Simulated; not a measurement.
Simulated. Plane-wave DFT: natural occupations of the f shells on orthogonalised atomic orbitals at the end of the run, rising, by spin; atoms or cell relaxed as the task says.

```
cell
1.0
     6.2015    0.0000    0.0000
     0.0000    6.1564    0.0000
    -3.7224    0.0000    7.0399
Eu Ge Pd
4 4 4
Direct
  0.7956 0.8652 0.1132
  0.2044 0.3652 0.3868
  0.2044 0.1348 0.8868
  0.7956 0.6348 0.6132
  0.2364 0.8677 0.5540
  0.7636 0.3677 0.9460
  0.7636 0.1323 0.4460
  0.2364 0.6323 0.0540
  0.3881 0.8984 0.3140
  0.6119 0.3984 0.1860
  0.6119 0.1016 0.6860
  0.3881 0.6016 0.8140
```

Starting moments (μB): Eu number 1 7.39, Eu number 2 7.39, Eu number 3 7.39, Eu number 4 7.39; others 0.

- cell charge: 0 e
- spin: collinear
- scf start: atoms
- lower state search: off
- functional: PBE
- wave cutoff: 420 eV
- k mesh: 6, 6, 6
- k shift: 0, 0, 0 mesh steps
- gaussian smearing: 0.05 eV
- task: relax cell and atoms

Task: How are the f shells occupied at the end?

Result: 

| shell atom | shell element | shell spin | shell occupation 1 (e) | shell occupation 2 (e) | shell occupation 3 (e) | shell occupation 4 (e) | shell occupation 5 (e) | shell occupation 6 (e) | shell occupation 7 (e) |
| --- | --- | --- | --- | --- | --- | --- | --- | --- | --- |
| 1 | Eu | up | 0.93 | 0.95 | 0.97 | 0.98 | 0.98 | 0.98 | 0.99 |
| 1 | Eu | down | 0 | 0 | 0 | 0 | 0.01 | 0.01 | 0.01 |
| 2 | Eu | up | 0.93 | 0.95 | 0.97 | 0.98 | 0.98 | 0.98 | 0.99 |
| 2 | Eu | down | 0 | 0 | 0 | 0 | 0.01 | 0.01 | 0.01 |
| 3 | Eu | up | 0.93 | 0.95 | 0.97 | 0.98 | 0.98 | 0.98 | 0.99 |
| 3 | Eu | down | 0 | 0 | 0 | 0 | 0.01 | 0.01 | 0.01 |
| 4 | Eu | up | 0.93 | 0.95 | 0.97 | 0.98 | 0.98 | 0.98 | 0.99 |
| 4 | Eu | down | 0 | 0 | 0 | 0 | 0.01 | 0.01 | 0.01 |

Caveats: 4f shell without a U, which puts 4f levels too near the Fermi level; occupations loosely converged; open f or d shells may hold a state above the lowest.

Time and hardware: the PBE cell relaxation behind this (12 atoms in its input) took 4.9 min (wall time) on 8 threads of Intel Xeon 6975P-C (Granite Rapids), with a peak memory of 4.3 GiB. Command: `dft run input.yaml --threads 8 --pin off --max-ram 14336MiB --backend cpu --events-out ev --progress --plain --runs-dir out`. The host was shared, and the program was a development build.
